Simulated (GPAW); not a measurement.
Set up this calculation in GPAW 26.7.0, as an ASE script.

- Task: relaxation of cell and atoms
- Functional: PBEsol
- Potentials or basis: PAW data sets generated in the run's folder for this functional
- Cutoff: 600 eV
- Basis: pw
- k mesh: 7 × 7 × 7
- Occupations: fermi-dirac, width 0.05 eV
- Spin: no spin polarisation
- Target pressure: 2 GPa
- Maxiter: 150
- Optimizer: BFGS
- Fmax: 0.02 eV/Å
- Max steps: 60
- Target pressure: 2 GPa
- Convergence: density=1e-05 forces=0.0001

Crystal: KCl (Sylvite).

```
K Cl
1.0
     0.00000    3.14647    3.14647
     3.14647    0.00000    3.14647
     3.14647    3.14647    0.00000
K Cl
1 1
Direct
  0.00000 0.00000 0.00000
  0.50000 0.50000 0.50000
```

One way to write it, as run:

run.py

```python
from ase import Atoms
from ase.filters import FrechetCellFilter
from ase.io import write
from ase.optimize import BFGS
from ase.units import GPa
from gpaw import GPAW, PW, setup_paths

setup_paths.insert(0, '.')

atoms = Atoms(['K', 'Cl'],
              cell=[[0.0, 3.14647, 3.14647],
                    [3.14647, 0.0, 3.14647],
                    [3.14647, 3.14647, 0.0]],
              scaled_positions=[[0.0, 0.0, 0.0],
                                [0.5, 0.5, 0.5]],
              pbc=True)

calc = GPAW(mode=PW(600),
            xc='PBEsol',
            kpts={'size': (7, 7, 7), 'gamma': True},
            occupations={'name': 'fermi-dirac', 'width': 0.05},
            nbands=16,
            convergence={'density': 1e-05, 'forces': 0.0001},
            maxiter=150,
            txt='gpaw.txt')
atoms.calc = calc
opt = BFGS(FrechetCellFilter(atoms, scalar_pressure=2 * GPa), trajectory='relax.traj', logfile='-')
done = opt.run(fmax=0.02, steps=60)
calc.write('gs.gpw')
write('result.traj', atoms)
print('Converged:', done)
print('Cell:', atoms.cell.cellpar().round(4))
print('Volume:', round(atoms.get_volume(), 4))
print(atoms.get_scaled_positions().round(5))
```

Potentials or basis: PAW data sets generated in the run's folder for this functional, pw.

Run with:

```bash
$ gpaw-setup -f PBEsol Cl K
$ OMP_NUM_THREADS=1 python run.py
```

It gave:

```json
{
  "Relaxed volume": "27.87 Å³/atom",
  "Relaxed cell": "a = 4.288 Å, b = 4.288 Å, c = 4.288 Å, α = 60.00°, β = 60.00°, γ = 60.00°",
  "Space group after relaxing (to 0.05 Å)": "Fm-3m (No. 225)",
  "Energy change on relaxing (the enthalpy is what falls)": "+13.6 meV/atom",
  "Ionic steps": "4",
  "Pressure after relaxing": "1.9 GPa",
  "Band gap on the k mesh": "5.41 eV, direct"
}
```

Caveat: the real-space grid changes only in steps as the cell moves.

It took 94 s on 1 thread of AMD EPYC 7571 (shared host), peak memory 0.2 GiB.
